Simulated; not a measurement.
Bands of ZrCu

```xyz
2
Lattice="3.2527 0.0000 0.0000 0.0000 3.2527 0.0000 0.0000 0.0000 3.2527" Properties=species:S:1:pos:R:3 pbc="T T T"
Zr    1.6263    1.6263    1.6263
Cu    0.0000    0.0000    0.0000
```

Atom numbers follow the list: Zr1, Cu2.

Structure from Materials Project entry mp-2210 (possibly hypothetical), not relaxed further.

Spin polarisation is left out, and whether a magnetic state lies lower isn't shown here.

Computed with an electronic-structure code, DFT, LDA, all-electron LAPW, scalar-relativistic.

The runs use a Γ-centred 13×13×13 k mesh, Fermi–Dirac smearing of 0.08 eV, basis error target 0.5 meV/atom, no spin polarisation.

Points in fractions of the reciprocal vectors of this cell: Γ (0, 0, 0), X (0, 0.5, 0), M (0.5, 0.5, 0), R (0.5, 0.5, 0.5). The path joins them by straight lines in the order Γ–X–M–Γ–R–X–R–M; legs that retrace an earlier one aren't tabulated. Energies are in eV from the Fermi level.

(1) Is there a gap?

(2) List the levels between -14 and 4.5 eV at the symmetry points.

Results:

(1) none: with an odd electron count and no spin polarisation the bands can't all be full, a metal in this set-up (spin order or a larger cell could open a gap).

(2) 
Γ: -7.25, -4.16 (×2), -3.08 (×3), -0.10 (×2), 3.97 (×3)
X: -4.04, -3.68, -3.48, -3.12 (×2), -2.94, -1.99, -0.63, 1.02 (×2), 3.83
M: -4.83, -4.13, -3.51 (×2), -2.64, -2.12, 0.48, 0.66 (×2), 2.78 (×2)
R: -3.39 (×3), -2.62 (×2), -2.42 (×3), 2.46

The run behind this (2 atoms in its input) needed 39 s of wall time on one thread (processor not recorded). The program was a development build.
